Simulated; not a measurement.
# MnIr under changes of volume

One of the cells (13.535 Å³/atom); the others are scaled copies at fixed shape and fractional positions:

```
CELL_PARAMETERS angstrom
2.72590 0.00000 0.00000
0.00000 2.72590 0.00000
0.00000 0.00000 3.64300
ATOMIC_POSITIONS crystal
Ir 0.00000 0.00000 0.00000
Mn 0.50000 0.50000 0.50000
```

| Property | Result |
| --- | --- |
| Program | unnamed code |
| Functional | HSE06 |
| Potentials or basis | built-in PAW |
| Cutoff | 420 eV (not typed: the program's choice for these potentials) |
| k mesh | 6 × 6 × 4 |
| Occupations | fermi-dirac, width 0.05 eV |
| Spin | collinear spin, ferromagnetic start |
| Starting moments | [0.6, 4.0] μB |

```tsv
volume (Å³/atom)	energy over the lowest point (meV/atom)	pressure (GPa)	moment (μB per cell)
12.723	161.63	33.6	3.78
12.993	110.50	26.6	3.81
13.264	70.89	20.4	3.83
13.535	40.69	15.1	3.86
13.805	19.35	10.2	3.89
14.076	?	?	?
14.347	0.00	1.6	3.89
```

What does the run at 14.076 Å³/atom give?

Energy over the lowest point 6.04 meV/atom; pressure 5.7 GPa; moment 3.89 μB per cell.

Worked out: A Birch-Murnaghan fit of order 3 (a polynomial in V^(-2/3)) to the other rows has its minimum at 14.47 Å³/atom, just outside them, with B0 = V·E''(V) = 192 GPa and B' = 4.8 at fixed shape and positions, which overstates the stiffness. It gives 6.16 meV/atom at 14.076 Å³/atom, against the run's 6.04, and -dE/dV = 5.7 GPa, against 5.7. A parabola through the other rows of the moment, of slope 0.0283 μB per Å³/atom there, gives 3.89 μB, against the run's 3.89.

Energies are extrapolated to zero smearing.

Caveats: all runs use coarse meshes; the magnetic or orbital state may not be the lowest; the PAW data sets come from PBE, with cores solved anew for the run's functional, which leaves a small shift of forces and pressure; the thresholds are loose for stress.

Cost: 7 timed runs behind this (HSE06 single point; inputs of 2 atoms) took 29 to 55 s of wall time each (median 37 s), on one NVIDIA H100 GPU, with 2 threads of AMD EPYC 7R13 (Zen 3). The hosts were shared, and the program was a development build.
